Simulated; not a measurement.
## How much do the gradients of H₅ClO₂ depend on the method?

Cell: an entry of the Crystallography Open Database (COD) whose atoms were relaxed with PBE, the cell held.

Space group P2_1/c (No. 14); a = 3.9910, b = 12.0550, c = 6.6980 Å, β = 100.58°.

| site | Wyckoff | site symmetry | x | y | z |
| --- | --- | --- | --- | --- | --- |
| H1 | 4e | 1 | 0.3591 | 0.1515 | 0.9019 |
| H5 | 4e | 1 | 0.2087 | 0.1030 | 0.4056 |
| H9 | 4e | 1 | 0.6832 | 0.1982 | 0.0648 |
| H13 | 4e | 1 | 0.4164 | 0.1002 | 0.1532 |
| H17 | 4e | 1 | 0.2176 | 0.9819 | 0.3069 |
| Cl | 4e | 1 | 0.0062 | 0.3285 | 0.1502 |
| O25 | 4e | 1 | 0.3100 | 0.0584 | 0.3075 |
| O29 | 4e | 1 | 0.5381 | 0.1310 | 0.0232 |

One atom of each set is listed.

First run. All values are calculated (DFT, PBE, plane waves and PAW, scalar-relativistic, 420 eV cutoff, Γ-centred 6×2×4 k-points, Fermi–Dirac smearing 0.02 eV), not measured.

```tsv
site	V_zz (10²¹ V/m²)	η
H1	2.71	0.14
H5	3.28	0.15
H9	2.83	0.13
H13	0.62	0.38
H17	3.23	0.15
Cl	2.96	0.70
O25	-15.50	0.49
O29	-12.86	0.43
```

Second run. The same atoms and settings, except that the functional is r2SCAN and the cutoff is 500 eV.

(1) Given the first result, estimate the second.

Answers

(1) 

```tsv
site	V_zz	η	change of V_zz
H1	2.61	0.14	-0.10
H5	3.19	0.16	-0.09
H9	2.74	0.14	-0.09
H13	0.49	0.49	-0.13
H17	3.14	0.16	-0.09
Cl	2.78	0.70	-0.18
O25	-15.81	0.49	-0.31
O29	-13.12	0.43	-0.26
```

The largest change of V_zz is on O25, from -15.50 to -15.81. In per cent, |V_zz| changes by -21 to -3 on H, -6 on Cl, +2 on O (all sites that start above 0.5).

The lattice is static: at room temperature water may turn and average the couplings of its hydrogen.
For the second run: The largest force is 0.5 eV/Å, so the atoms aren't at the calculated equilibrium and relaxing them would move these values.

Of two timed runs behind this (inputs of 32 atoms), the shorter needed 2.1 min of wall time and the longer 5.8 min, on one thread of Arm Neoverse V1. Launch command: `dft run input.yaml --threads 1 --pin off --max-ram 3072MiB --backend cpu --events-out ev --progress --plain --runs-dir out`. The hosts were shared with other jobs. The program was a development build.
